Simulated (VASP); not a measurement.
The system is TiSi.

```
Ti Si
1.0
     3.79895    0.00000    0.00000
     0.00000    1.80670    2.13948
     0.00000   -1.80670    2.13948
Ti Si
1 1
Cartesian
  0.0000 0.0000 0.1919
  1.8995 0.0000 2.3819
```

The cell comes from a database or a generator and needn't be the stable form of this composition.

* Program: VASP 6.6.1
* Task: relaxation of cell and atoms
* Functional: r2SCAN
* Potentials or basis: VASP PAW PBE potentials, release 64 (Ti_sv, Si)
* Cutoff: 600 eV
* k mesh: 6 × 8 × 8
* Occupations: fermi-dirac, width 0.05 eV
* Spin: no spin polarisation

At the start: pressure -1.2 GPa; volume 14.68 Å³/atom.

**Question.** Where does the relaxation end?

**Answer.** Over 16 steps the energy falls by 6.7 meV/atom and the volume is 14.40 Å³/atom (-1.9 %); space group Cmmm (No. 65, to 0.05 Å).

Step by step:
| step | energy change (eV) | largest force (eV/Å) | pressure (GPa) | volume (Å³) |
| --- | --- | --- | --- | --- |
| 1 | 0.0000 | 0.0414 | -1.23 | 29.37 |
| 2 | -0.0064 | 0.0463 | 0.52 | 28.89 |
| 3 | -0.0071 | 0.0494 | 1.35 | 28.69 |
| 4 | -0.0112 | 0.0493 | 0.51 | 28.78 |
| 5 | -0.0124 | 0.0474 | -0.30 | 28.87 |
| 6 | -0.0124 | 0.0477 | -0.26 | 28.86 |
| 7 | -0.0127 | 0.0417 | -0.03 | 28.79 |
| 8 | -0.0128 | 0.0351 | 0.35 | 28.72 |
| 9 | -0.0130 | 0.0246 | 0.20 | 28.75 |
| 10 | -0.0130 | 0.0145 | 0.02 | 28.79 |
| 11 | -0.0132 | 0.0115 | -0.01 | 28.80 |
| 12 | -0.0133 | 0.0043 | -0.08 | 28.83 |
| 13 | -0.0133 | 0.0035 | -0.07 | 28.83 |
| 14 | -0.0133 | 0.0027 | 0.05 | 28.79 |
| 15 | -0.0133 | 0.0030 | 0.07 | 28.80 |
| 16 | -0.0133 | 0.0031 | 0.04 | 28.81 |

Final structure:
```
Ti Si
1.0
     3.82150    0.00000    0.00000
     0.00000    1.83351    2.05577
     0.00000   -1.83351    2.05577
Ti Si
1 1
Direct
  0.00000 0.05049 0.05049
  0.50000 0.55101 0.55101
```

Caveat: the PAW data sets were made with another functional, which shifts forces and pressure a little.

Time and hardware: the r2SCAN cell relaxation behind this (2 atoms in its input) took 7.6 min on one MPI rank of Intel Xeon 6975P-C (Granite Rapids). The command was `mpirun -np 1 vasp_std > vasp.out`. The host was shared, so the time is rough.
